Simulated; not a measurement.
# NbRu: equation of state

An exercise on one series of results from a longer session: the logs are not shown, and one member is left open.

Program: an electronic-structure code. Level of theory: DFT PBEsol, scalar-relativistic. These are calculated values, not measurements.

1 further run of the same task is left out (it didn't finish).

## The starting structure

The structure is cubic, space group Pm-3m (No. 221). Conventional cell: a = 3.186 Å, b = 3.186 Å, c = 3.186 Å, α = 90.00°, β = 90.00°, γ = 90.00°. Nb (site symmetry m-3m) is surrounded by 8 Ru at 2.76 Å. Ru (site symmetry m-3m) has 8 Nb at 2.76 Å as nearest neighbours.

As a file:

```cif
data_structure
_symmetry_space_group_name_H-M 'Pm-3m'
_symmetry_Int_Tables_number 221
_cell_length_a 3.1865
_cell_length_b 3.1865
_cell_length_c 3.1865
_cell_angle_alpha 90.000
_cell_angle_beta 90.000
_cell_angle_gamma 90.000
_cell_volume 32.35
loop_
_atom_site_label
_atom_site_type_symbol
_atom_site_symmetry_multiplicity
_atom_site_Wyckoff_symbol
_atom_site_fract_x
_atom_site_fract_y
_atom_site_fract_z
_atom_site_occupancy
Nb1 Nb 1 a 0.00000 0.00000 0.00000 1
Ru1 Ru 1 b 0.50000 0.50000 0.50000 1
```

The file gives the conventional cell by its symmetry; the runs use the cell typed in the input.

Structure from a Materials Project entry, not relaxed further.

Atoms are numbered in the order of the input: Nb1, Ru2.

Set-up of the first run:

input.yaml

```yaml
crystal:
  lattice:
    - [3.1324692932, 0.0, 0.0]
    - [0.0, 3.1324692932, 0.0]
    - [0.0, 0.0, 3.1324692932]
  atoms:
    - { symbol: Nb, position: [0.0, 0.0, 0.0] }
    - { symbol: Ru, position: [0.5, 0.5, 0.5] }
kpoints:
  mp_grid: { grid: [10, 10, 10] }
scf:
  occupations: { method: fermi_dirac, width: 0.03 }
hamiltonian:
  xc: pbesol
  pseudopotentials: { kind: all_electron, lapw: { basis_error: 0.001 } }
output:
  forces: true
  stress: true
  eigenvalues: true
```

Started as:

```
dft run input.yaml --threads 1 --pin off --max-ram 2048MiB --backend cpu --events-out ev --progress --plain --runs-dir out
```

Steps of the session up to this table: Volume × 0.95, LAPW; Volume × 0.95, PAW; Volume × 0.95, crystal datasets; Volume × 0.975, LAPW; Volume × 0.975, PAW; Volume × 1.025, LAPW; Volume × 1.025, PAW; Volume × 1.05, LAPW; Volume × 1.05, PAW; Volume × 1.05, crystal datasets.

One table of the session follows, with a row left open; its other results are not shown here.

```
          method  volume (Å³/atom)  pressure (GPa)
            LAPW            15.368            1.81
            LAPW            15.773               ?
            LAPW            16.177          -10.28
            LAPW            16.582          -15.17
            LAPW            16.986          -19.41
             PAW            15.368            1.83
             PAW            15.773           -4.62
             PAW            16.177          -10.25
             PAW            16.582          -15.15
             PAW            16.986          -19.39
crystal datasets            15.368            1.81
crystal datasets            16.177          -10.28
crystal datasets            16.986          -19.41
```

Q: Estimate the row for LAPW, 15.773 from the others.

As computed: pressure (GPa): -4.65. In the column «pressure (GPa)» it lies between PAW, 16.177 (-10.25) and PAW, 15.773 (-4.62).

Limits of these values: Warnings in the runs' records: gradients without spin orbit, crystal datasets made.

Cost: 13 timed runs behind this (inputs of 2 atoms) needed 3.9 to 31 s of wall time each (median 17 s), on one thread of Arm Neoverse V1. The hosts were shared, so the times are rough. The program was a development build.
